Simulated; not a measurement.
# ZrOs: enthalpy against pressure

ZrOs, Pm-3m, a = 3.273 Å. The structure is a COD entry; whether it is the stable form wasn't checked. The program: r2SCAN, PAW, 500 eV, Γ-centred 14×14×14 mesh on 2 atoms, Gaussian smearing 0.10 eV; no spin polarisation. Cell and atoms are relaxed at each pressure, and no other structure is tried, so the rows at high pressure may lie past a change of phase. y is the enthalpy over the state at zero pressure; there V0 = 17.530 Å³/atom. The pressures are the targets, met within 0.01 GPa.

| P (GPa) | y (eV/atom) |
| --- | --- |
| -3.0 | -0.3306 |
| 0.0 | 0.0000 |
| 3.0 | 0.3260 |
| 8.0 | 0.8601 |
| 15.0 | ? |
| 30.0 | 3.0972 |
| 60.0 | 5.9213 |

Question: Fit y = c1 P + c2 P² + c3 P³ to the other rows, say what c1 and c2 mean, and predict the missing value.

Answer: Least squares on the rows shown. y = 0.10934 P − 0.00022902 P² + 8.5959×10⁻⁷ P³. Since dH/dP = V, c1 is V0: 0.10934 eV/GPa × 160.2 = 17.516 Å³ against 17.530; c2 = −V0/(2B0) gives B0 = 239 GPa, where a Birch–Murnaghan fit to the volumes of the same runs (not shown) gives 217 GPa: a cubic over this range folds the higher terms into c2. At P = 15.0 the fit asked for gives 1.5915 eV/atom. The run gave 1.5904 eV/atom, so the fit is 0.0011 eV/atom too high, 0.018 % of the span of the series, against an rms of 0.0003 eV/atom on the fitted rows. With a term in P⁴ added, a fit to the same known rows predicts 1.5902 eV/atom, so most of the miss is curvature that the known rows already hold.

Spin–orbit coupling is left out, which can shift energies with elements as heavy as these.

Time and hardware: 7 of the runs behind this (inputs of 2 atoms) took 25 to 77 s of wall time each (median 28 s), on one thread of Arm Neoverse N1 or Arm Neoverse V2. Of these: r2SCAN cell relaxation, 77 s. Launch command: `dft run input.yaml --threads 1 --pin off --max-ram 2560MiB --backend cpu --events-out ev --progress --plain --runs-dir out`. The hosts were shared, and the program was a development build.
